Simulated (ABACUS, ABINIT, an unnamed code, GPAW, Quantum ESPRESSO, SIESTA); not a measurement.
Li2Se: programs and potentials compared

```
Se Li
1.0
     0.00000    3.00250    3.00250
     3.00250    0.00000    3.00250
     3.00250    3.00250    0.00000
Se Li
1 2
Direct
  0.00000 0.00000 0.00000
  0.75000 0.75000 0.75000
  0.25000 0.25000 0.25000
```

Alike in all runs: task single point; functional PBE; k mesh 8 × 8 × 8; occupations fermi-dirac, width 0.05 eV; no spin polarisation; no spin-orbit coupling. Pressure is positive in compression and, in plane waves, holds the error of the finite cutoff.

```json
{"program and potentials": "Quantum ESPRESSO, SSSP 1.3 efficiency PBE", "plane-wave cutoff (eV)": "748", "notes": "4 valence electrons an atom on average", "band gap (eV)": "2.97", "pressure (GPa)": "0.05"}
{"program and potentials": "ABINIT, JTH PAW PBE v2.0", "plane-wave cutoff (eV)": "408", "notes": "4 valence electrons an atom on average", "band gap (eV)": "2.97", "pressure (GPa)": "0.06"}
{"program and potentials": "GPAW, GPAW PAW data sets (gpaw-data 1.2.1)", "plane-wave cutoff (eV)": "800", "notes": "2.67 valence electrons an atom on average", "band gap (eV)": "2.97", "pressure (GPa)": "0.37"}
{"program and potentials": "unnamed code, all-electron LAPW, scalar-relativistic", "plane-wave cutoff (eV)": "-", "notes": "-", "band gap (eV)": "2.98", "pressure (GPa)": "0.03"}
{"program and potentials": "SIESTA, files PseudoDojo sr-pbe-0.4.1-standard, DZP (energy shift 0.003 Ry; two zetas on semicore shells)", "plane-wave cutoff (eV)": "-", "notes": "atomic basis; 7.33 valence electrons an atom on average", "band gap (eV)": "3.11", "pressure (GPa)": "0.44"}
{"program and potentials": "ABACUS, PseudoDojo NC SR 0.4.1 PBE standard, plane waves", "plane-wave cutoff (eV)": "1184", "notes": "7.33 valence electrons an atom on average", "band gap (eV)": "2.98", "pressure (GPa)": "0.03"}
```

The band gap spans 2.97 (ABINIT, JTH PAW PBE v2.0) to 3.11 eV (SIESTA, files PseudoDojo sr-pbe-0.4.1-standard, DZP (energy shift 0.003 Ry; two zetas on semicore shells)), with all-electron results at 2.98. The pressure spans 0.03 (unnamed code, all-electron LAPW, scalar-relativistic) to 0.44 GPa (SIESTA, files PseudoDojo sr-pbe-0.4.1-standard, DZP (energy shift 0.003 Ry; two zetas on semicore shells)), with all-electron results at 0.03. Spin-orbit coupling, left out here, moves the band edges of heavy atoms. The gap is indirect and read on the mesh alone. Rows in atomic bases carry the error of their basis and grid, which can be large.

The functional is the same throughout but for its coding, so the spread measures potentials, basis and numerics; runs on potential files found faulty are left out.

Wall times with 3 atoms in the input: PBE single point in the unnamed code, 2.9 s on 2 threads. The hosts were shared, and the unnamed code was a development build. Quantum ESPRESSO was version 7.5.
